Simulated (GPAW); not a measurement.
Crystal: PbO (Litharge).

```xyz
4
Lattice="3.9900 0.0000 0.0000 0.0000 3.9900 0.0000 0.0000 0.0000 5.0100" Properties=species:S:1:pos:R:3 pbc="T T T"
Pb    1.9950    0.0000    3.8076
Pb    0.0000    1.9950    1.2024
O     1.9950    1.9950    0.0000
O     0.0000    0.0000    0.0000
```

Base run:

```yaml
Program: GPAW 26.7.0
Functional: PBE
Potentials_or_basis: GPAW PAW data sets (gpaw-data 1.2.1)
Cutoff: 600 eV
Basis: pw
k_mesh: 6 × 6 × 5
Occupations: fermi-dirac, width 0.05 eV
Spin: no spin polarisation
```

Its results: band gap on the k mesh 1.13 eV, indirect (least direct gap 2.14 eV); pressure 0.0 GPa; largest force 0.081 eV/Å.

The run is repeated on the same cell with these changes: functional from PBE to r2SCAN. What comes out?

Band gap on the k mesh 1.43 eV, indirect (least direct gap 2.55 eV); pressure -2.8 GPa; largest force 0.414 eV/Å.

r2SCAN gives the wider gap, since meta-GGAs in the generalised Kohn-Sham scheme recover part of the derivative discontinuity.

Caveats: the cutoff is short for stress and forces, so pressures can be off by a GPa or more; spin-orbit coupling is left out, which as a rule narrows the gap of such compounds by several tenths of an eV; an odd mesh through Γ misses points on the zone boundary, where band edges often lie; the PAW data sets were made with another functional, which shifts forces and pressure a little (some runs).

Wall time of the runs with 4 atoms in the input: PBE single point, 59 s on one thread of Arm Neoverse V1; r2SCAN single point, 72 s on one thread of Intel Xeon 6975P-C (Granite Rapids). Each time covers all that its run computed. The hosts were shared with other jobs.
